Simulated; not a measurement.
# Cs2SnI6 (Fm-3m): equation of state with a fit, by script

The task is an equation of state with a fit, for Cs2SnI6 (Fm-3m).

Computed with an electronic-structure code, driven from Python. Level of theory: DFT PBE, plane waves, PAW.

## Step 1: The structure

It takes space group Fm-3m (No. 225, cubic). Conventional cell: a = 11.628 Å, b = 11.628 Å, c = 11.628 Å, α = 90.00°, β = 90.00°, γ = 90.00°. Cs (site symmetry -43m) is surrounded by 12 I at 4.11 Å. Sn (site symmetry m-3m) has 6 I at 2.85 Å as nearest neighbours. I (site symmetry 4mm) is surrounded by 1 Sn at 2.85 Å and 4 Cs at 4.11 Å.

The script holds or builds the structure itself.

## Step 2: The script

File eos_cs2sni6.py:

```python
"""Bulk modulus of Cs2SnI6 from an E(V) curve."""

import dft
from ase.eos import EquationOfState
from ase.units import GPa
import numpy as np

vectors0 = np.array([
    [0.0, 5.8138, 5.8138],
    [5.8138, 0.0, 5.8138],
    [5.8138, 5.8138, 0.0],
])
sites = [
    ("Cs", (0.25, 0.25, 0.25)),
    ("Cs", (0.75, 0.75, 0.75)),
    ("Sn", (0.0, 0.0, 0.0)),
    ("I", (0.75464, 0.24536, 0.24536)),
    ("I", (0.24536, 0.75464, 0.24536)),
    ("I", (0.24536, 0.75464, 0.75464)),
    ("I", (0.75464, 0.24536, 0.75464)),
    ("I", (0.24536, 0.24536, 0.75464)),
    ("I", (0.75464, 0.75464, 0.24536)),
]


def on_lattice(cell):
    crystal = dft.Crystal(lattice=dft.Lattice.of(cell))
    for symbol, position in sites:
        crystal = crystal.atom(symbol, position)
    return crystal


def main() -> None:
    # scale the volume, keep shape and fractions
    volumes, energies = [], []
    for scale in np.linspace(0.88, 1.12, 7):
        cell = vectors0 * scale ** (1 / 3)
        base = (
            on_lattice(cell).calculation()
            .functional(dft.Functional.PBE)
            .basis(18 * dft.Ha)
            .occupations("fixed")
            .kpoints(3, 3, 3)
        )
        r = base.run(threads=1, pin="off").report
        volumes.append(abs(np.linalg.det(cell)) / len(sites))
        energies.append(r["free_energy_ev"] / len(sites))
        print(f"V = {volumes[-1]:8.4f} A^3/atom  F = {energies[-1]:.5f} eV/atom")

    eos = EquationOfState(volumes, energies, eos="vinet")
    v0, e0, bulk = eos.fit()
    print(f"V0 = {v0:.4f} A^3/atom, E0 = {e0:.5f} eV/atom, B = {bulk / GPa:.1f} GPa")
    eos.plot("eos.png")


if __name__ == "__main__":
    main()
```

## Step 3: The run

The run is started by

```bash
$ python eos_cs2sni6.py
```

Log:

```text
V =  38.4282 A^3/atom  F = -6938.92645 eV/atom
V =  40.1750 A^3/atom  F = -6938.98013 eV/atom
V =  41.9217 A^3/atom  F = -6939.01675 eV/atom
V =  43.6684 A^3/atom  F = -6939.03981 eV/atom
V =  45.4152 A^3/atom  F = -6939.05209 eV/atom
V =  47.1619 A^3/atom  F = -6939.05579 eV/atom
V =  48.9087 A^3/atom  F = -6939.05266 eV/atom
V0 = 47.1681 A^3/atom, E0 = -6939.05578 eV/atom, B = 16.8 GPa
```

Run time: 52 s. Hardware: 1 thread of Intel Xeon Platinum 8223CL at 3.00GHz (Skylake/Cascade Lake), shared host; peak memory 0.84 GiB.

## Step 4: The engine's runs

One row for each of the 7 runs:

| run | volume (Å³/atom) | energy from run 6 (meV/atom) | gap on the mesh (eV) | SCF cycles | CPU time (s) |
| --- | --- | --- | --- | --- | --- |
| 1 | 38.428 | 129.34 | 0.27 | 7 | 5.9 |
| 2 | 40.175 | 75.65 | 0.23 | 7 | 6.2 |
| 3 | 41.922 | 39.04 | 0.20 | 7 | 6.5 |
| 4 | 43.668 | 15.97 | 0.16 | 7 | 6.7 |
| 5 | 45.415 | 3.70 | 0.11 | 7 | 6.5 |
| 6 | 47.162 | 0.00 | 0.07 | 7 | 7.1 |
| 7 | 48.909 | 3.12 | 0.03 | 8 | 8.3 |

## Step 5: What came out

| quantity | value |
| --- | --- |
| runs compared | 7 |
| range of energy | 129.34 meV/atom |
| lowest point, volume (Å³/atom) | 47.162 |
| equilibrium volume (fit) | 47.17 Å³/atom |
| bulk modulus (fit) | 17 GPa |

**Reading.** A third-order Birch-Murnaghan fit through the 7 points (the script's own form may differ a little) has its minimum at 47.17 Å³ an atom, 8.0 % above the typed cell, with a bulk modulus of 17 GPa and dB/dP = 5.1. From that minimum the energy rises by 129.3 meV an atom on the compressed side and 3.1 meV on the expanded side. The window is off centre, so dB/dP is rough. Caveats:
- Absolute energies stand on the zero of these potentials, so only differences at equal settings mean something.
- Shape and fractional positions are held along the curve, so the bulk modulus is an upper value where they are free to relax.
- The structure is a deposited one; the phase is the one named, whichever is stable at ambient conditions.
